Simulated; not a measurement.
Wires are cut from relaxed bulk AlP (F-43m, 20.87 Å³/atom, gap on the mesh 1.63 eV); atoms and period are relaxed, and energies count from that bulk.

Method: DFT PBE, scalar-relativistic, plane waves, PAW.

Cutoff 420 eV, Gaussian smearing of 0.05 eV, energies at zero smearing, symmetry of each start kept, collinear spin where a moment is listed.

| start | atoms | k mesh | excess energy (eV per host atom) | line energy (eV/Å) | period (Å) | gap on the mesh (eV) | highest filled level or Fermi level under vacuum (eV) | size of the moment (μB per cell) |
| --- | --- | --- | --- | --- | --- | --- | --- | --- |
| [001] wire, 16 host atoms a period | 16 | 1×1×6 | 0.637 | 1.864 | 5.471 | 1.19 | 5.02 | 0.00 |
| [001] wire, 20 host atoms a period* | 20 | 1×1×6 | 0.584 | 2.178 | 5.365 | 1.16 | - | 0.00 |

A dash: not computed, or not clear enough to read.

* ends far from its start.

Each run keeps its start's symmetry and one magnetic start, so lower states can exist.

Cost: 2 runs of about 2.1 core-hours in all, on Arm Neoverse V1 (shared hosts).